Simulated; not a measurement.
Take a crystal in which Cl has been replaced by I on all its sites, with the cell rescaled by a rough guess (in some cases also distorted within its space group) and nothing relaxed:

```cif
data_structure
_symmetry_space_group_name_H-M 'P 1'
_symmetry_Int_Tables_number 1
_cell_length_a 4.6584
_cell_length_b 4.4133
_cell_length_c 7.0887
_cell_angle_alpha 81.748
_cell_angle_beta 88.496
_cell_angle_gamma 62.832
_cell_volume 128.19
loop_
_atom_site_label
_atom_site_type_symbol
_atom_site_fract_x
_atom_site_fract_y
_atom_site_fract_z
_atom_site_occupancy
Cd1 Cd 0.50000 0.50000 0.00000 1
I1 I 0.81195 0.82132 0.21684 1
I2 I 0.18805 0.17868 0.78316 1
```

These are results of an electronic-structure code, DFT PBEsol, scalar-relativistic, plane waves, PAW, not measurements.

Plane waves to 420 eV, a k mesh through Γ of 8×8×4 on the computed 3-atom cell and Gaussian smearing (0.02 eV); no spin polarisation.

(1) What pressure does the cell carry?

(2) Is it a metal on this mesh?

(3) What is its energy against the elements in their standard states?

Spin-orbit coupling is left out, which matters for the bands of heavy elements. The cell holds layers, and where no dispersion correction was added their binding is poorly described.

## Answers

(1) The pressure is -1.2 GPa (positive in compression), so the cell would contract.

(2) No: the gap is 1.85 eV, the least direct gap 1.96 eV.

(3) -0.477 eV/atom at this unrelaxed geometry, with the elements in the same functional.

This form isn't the usual stable structure of the compound.

Timing: 3 timed runs behind this (inputs of 2 to 4 atoms) took 3.4 to 24 s of wall time each, on 1 to 4 threads (processor not recorded). For example: PBEsol single point, 24 s on one thread. Launch command of the longest: `dft run input.yaml --threads 1 --pin off --max-ram 1331MiB --backend cpu --events-out ev --progress --plain --runs-dir out`. The program was a development build.
